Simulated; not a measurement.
CoGe: energy along a strain

CoGe, P2_13, a = 4.568 Å. The structure is a Materials Project entry; whether it is the stable form wasn't checked. The program: PBEsol, PAW, 420 eV, Γ-centred 10×10×10 mesh on 8 atoms, Gaussian smearing 0.15 eV; no spin polarisation. Cell vectors (Å): 4.568 0.000 0.000; 0.000 4.568 0.000; 0.000 0.000 4.568. The cell is strained by x per cent times the pattern (0 0 0 1 0 0) in the order xx yy zz yz xz xy (engineering shears), with fractional coordinates held. y is the free energy over the start, V0 = 11.911 Å³/atom. Symmetry makes y even in x.

| x (%) | y (meV/atom) |
| --- | --- |
| -2.00 | 1.58 |
| -1.00 | 0.39 |
| 0.00 | 0.00 |
| 0.50 | 0.10 |
| 1.25 | ? |
| 1.50 | 0.88 |
| 1.75 | 1.21 |

Question: Fit y = c2 x² + c4 x⁴ to the other rows, get the stiffness along the pattern, and predict the missing energy.

Answer: Least squares on the rows shown. y = 0.3889 x² + 0.001611 x⁴. The clamped-ion stiffness p·C·p = 2 × 3.889 eV × 160.2 / 11.911 Å³ = 105 GPa, which is C44 in these axes. At x = 1.25 the fit asked for gives 0.61 meV/atom. The run gave 0.61 meV/atom, the same to the digits shown.

The energy rises almost purely quadratically with the yz shear, so CoGe responds harmonically over this range. The linear term vanishes because a twofold operation of the cubic group reverses the shear, leaving the curvature as the leading response. That curvature probably reflects the directional part of the Co 3d–Ge 4p bonding: the shear lengthens some Co–Ge contacts, shortens others and bends the angles between them.

The stiffness of 105 GPa is best read as an upper bound to the relaxed C44 at this cell. Both sublattices occupy positions with a free internal coordinate and no inversion centre, so the shear can drive internal displacements, and relaxing them can only lower the energy at a given strain. The quartic term is positive but contributes little more than the rounding of the energies, so its size is poorly determined. The match at 1.25 % confirms a smooth interpolation rather than the accuracy of the modulus. A positive curvature here shows resistance to this one shear, not full mechanical stability, which also depends on the other cubic elastic constants.

Run times: 7 of the runs behind this (PBEsol single point; inputs of 8 atoms) took 29 to 65 s of wall time each (median 46 s), on 2 threads of Arm Neoverse V1 or Intel Xeon 6975P-C (Granite Rapids). Launch command: `dft run input.yaml --threads 2 --pin off --max-ram 5120MiB --backend cpu --events-out ev --progress --plain --runs-dir out`. The hosts were shared, so the times are rough. The program was a development build.
